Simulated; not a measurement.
Trial inputs on TlFe2S2

The reference input for the program (plane-wave DFT with PAW):

```yaml
crystal:
  lattice:
    - [-1.813012, 1.813012, 7.264464]
    - [1.813012, -1.813012, 7.264464]
    - [1.813012, 1.813012, -7.264464]
  atoms:
    - { symbol: Tl, position: [0.0, 0.0, 0.0] }
    - { symbol: Fe, position: [0.75, 0.25, 0.5], spin: 4.0 }
    - { symbol: Fe, position: [0.25, 0.75, 0.5], spin: 4.0 }
    - { symbol: S, position: [0.647283, 0.647283, 0.0] }
    - { symbol: S, position: [0.352717, 0.352717, 0.0] }
basis:
  ecutwfc: 420
kpoints:
  mp_grid: { grid: [6, 6, 6] }
hamiltonian:
  xc: pbe
scf:
  occupations: { method: gaussian, width: 0.1 }
  lower_state_search: "off"
output:
  forces: true
  stress: true
  eigenvalues: true
  populations: true
magnetization:
  spin_polarized: true
```

Command:

```bash
dft run input.yaml --threads 1 --pin off --max-ram 1331MiB --backend cpu --events-out ev --progress --plain --runs-dir out
```

The run converges in 12 SCF iterations on 30 irreducible k-points: pressure -0.16 GPa, largest force 0.044 eV/Å, no gap, cell moment 5.72 μB.

Settings here are deliberately varied, not converged. Each trial's input is given as a difference from the reference's; energies are extrapolated to zero smearing where there is one, and pressure is positive in compression.

**Question.** Trial 1:

```diff
 crystal:
   lattice:
-    - [-1.813012, 1.813012, 7.264464]
-    - [1.813012, -1.813012, 7.264464]
-    - [1.813012, 1.813012, -7.264464]
+    - [-1.7267862936, 1.7267862936, 6.9189706774]
+    - [1.7267862936, -1.7267862936, 6.9189706774]
+    - [1.7267862936, 1.7267862936, -6.9189706774]
   atoms:
-    - { symbol: Fe, position: [0.75, 0.25, 0.5], spin: 4.0 }
-    - { symbol: Fe, position: [0.25, 0.75, 0.5], spin: 4.0 }
+    - { symbol: Fe, position: [0.75, 0.25, 0.5], spin: 2.87 }
+    - { symbol: Fe, position: [0.25, 0.75, 0.5], spin: 2.87 }
 basis:
-  ecutwfc: 420
+  ecutwfc: 330
 kpoints:
-  mp_grid: { grid: [6, 6, 6] }
+  mp_grid: { grid: [2, 2, 2] }
 hamiltonian:
-  xc: pbe
+  xc: pbesol
 scf:
-  occupations: { method: gaussian, width: 0.1 }
+  occupations: { method: fixed }
+  n_extra_bands: 1
+  max_iter: 80
+  convergence: { dr2_threshold: "1e-5 eV" }
```

What happens?

**Answer.** The program refuses the input:

```text
Error: inconsistent input (scf.occupations.method, magnetization): a σ = 0 step fill (method: fixed, or a smearing width below the step floor) cannot realise an odd electron count (57) without a locked total moment — the per-k integer fill puts the same N_el/2 bands in each spin channel …
```

Next try, with these keys changed back:

```diff
 scf:
-  occupations: { method: fixed }
+  occupations: { method: gaussian, width: 0.1 }
```

The program refuses the input:

```text
Error: inconsistent input (scf.n_extra_bands): n_bands = 30 cannot host the net starting moment |Σ_I m_I| = 5.7400 μB: with N_el = 57 the majority spin channel must hold (N_el + |M|)/2 = 31.3700 electrons at no more than one per band — at least 32 bands (30 bands cap the reachable moment at 2·n_bands − N_el = 3.0000 μB) …
```

Next try, with these keys changed back:

```diff
 scf:
-  n_extra_bands: 1
```

The run converges in 14 SCF iterations on 4 irreducible k-points: pressure -0.92 GPa, largest force 2.043 eV/Å, no gap, cell moment 2.00 μB. It warns that the cutoff lies under the recommended one, 420 eV for these potentials; that the SCF threshold is loose for the forces; that the SCF threshold is loose for the stress.

**Question.** Trial 2:

```diff
 crystal:
   atoms:
-    - { symbol: Fe, position: [0.75, 0.25, 0.5], spin: 4.0 }
-    - { symbol: Fe, position: [0.25, 0.75, 0.5], spin: 4.0 }
+    - { symbol: Fe, position: [0.75, 0.25, 0.5], spin: 2.87 }
+    - { symbol: Fe, position: [0.25, 0.75, 0.5], spin: 2.87 }
 kpoints:
-  mp_grid: { grid: [6, 6, 6] }
+  mp_grid: { grid: [3, 1, 4], shift: [0.25, 0.25, 0.25] }
```

How does this run end?

**Answer.** The run converges in 15 SCF iterations on 12 irreducible k-points: energy 3.03 meV per atom above the reference, pressure -0.74 GPa, largest force 0.168 eV/Å, no gap, cell moment 5.51 μB. It warns that the mesh lowers the symmetry.

**Question.** Trial 3:

```diff
 crystal:
   atoms:
-    - { symbol: Fe, position: [0.75, 0.25, 0.5], spin: 4.0 }
-    - { symbol: Fe, position: [0.25, 0.75, 0.5], spin: 4.0 }
+    - { symbol: Fe, position: [0.75, 0.25, 0.5], spin: 2.87 }
+    - { symbol: Fe, position: [0.25, 0.75, 0.5], spin: 2.87 }
 kpoints:
-  mp_grid: { grid: [6, 6, 6] }
+  mp_grid: { grid: [2, 2, 2] }
```

What does the program give?

**Answer.** The run converges in 21 SCF iterations on 4 irreducible k-points: energy 72.0 meV per atom above the reference, pressure -8.71 GPa, largest force 2.778 eV/Å, no gap, cell moment 2.00 μB.

**Question.** Trial 4:

```diff
 crystal:
   atoms:
-    - { symbol: Fe, position: [0.75, 0.25, 0.5], spin: 4.0 }
-    - { symbol: Fe, position: [0.25, 0.75, 0.5], spin: 4.0 }
+    - { symbol: Fe, position: [0.75, 0.25, 0.5], spin: 2.87 }
+    - { symbol: Fe, position: [0.25, 0.75, 0.5], spin: 2.87 }
 kpoints:
-  mp_grid: { grid: [6, 6, 6] }
+  mp_grid: { grid: [4, 1, 5] }
 scf:
+  max_iter: 80
+  convergence: { dr2_threshold: "1e-8 eV" }
+accuracy: medium
```

What does the program give?

**Answer.** The run converges in 15 SCF iterations on 11 irreducible k-points: energy 7.16 meV per atom above the reference, pressure -0.74 GPa, largest force 0.191 eV/Å, no gap, cell moment 5.49 μB. It warns that the SCF threshold is loose for the stress; that the mesh lowers the symmetry.

**Question.** Trial 5:

```diff
 crystal:
   atoms:
-    - { symbol: Fe, position: [0.75, 0.25, 0.5], spin: 4.0 }
-    - { symbol: Fe, position: [0.25, 0.75, 0.5], spin: 4.0 }
+    - { symbol: Fe, position: [0.75, 0.25, 0.5], spin: 2.87 }
+    - { symbol: Fe, position: [0.25, 0.75, 0.5], spin: 2.87 }
 basis:
-  ecutwfc: 420
+  ecutwfc: 270
```

What does the program give?

**Answer.** The run converges in 13 SCF iterations on 30 irreducible k-points: energy 580 meV per atom above the reference, pressure 2.37 GPa, largest force 0.282 eV/Å, no gap, cell moment 5.76 μB. It warns that the cutoff lies under the recommended one, 420 eV for these potentials.

**Question.** Trial 6:

```diff
 crystal:
   atoms:
-    - { symbol: Fe, position: [0.75, 0.25, 0.5], spin: 4.0 }
-    - { symbol: Fe, position: [0.25, 0.75, 0.5], spin: 4.0 }
+    - { symbol: Fe, position: [0.75, 0.25, 0.5], spin: 2.87 }
+    - { symbol: Fe, position: [0.25, 0.75, 0.5], spin: 2.87 }
 basis:
-  ecutwfc: 420
+  ecutwfc: "8 Ha"
 kpoints:
-  mp_grid: { grid: [6, 6, 6] }
+  mp_grid: { grid: [1, 6, 1], shift: [0.5, 0.5, 0.5] }
 hamiltonian:
-  xc: pbe
+  xc: revpbe
```

How does this run end?

**Answer.** The run converges in 18 SCF iterations on 3 irreducible k-points: pressure 10.19 GPa (unreliable at so low a cutoff), largest force 0.757 eV/Å (unreliable too), no gap, cell moment 6.10 μB. It warns that the cutoff lies under the recommended one, 420 eV for these potentials; that the mesh lowers the symmetry. Forces of revPBE on these PAW sets can be off by 10 %.

Wall-clock times with 5 atoms in the input, where recorded: revPBE single point, 3.6 s; PBEsol single point, 5 s; PBE single point (5 runs), 8.3 to 23 s each. They ran on one thread (processor not recorded). The times give a sense of scale, and aren't a controlled comparison. The program was a development build.
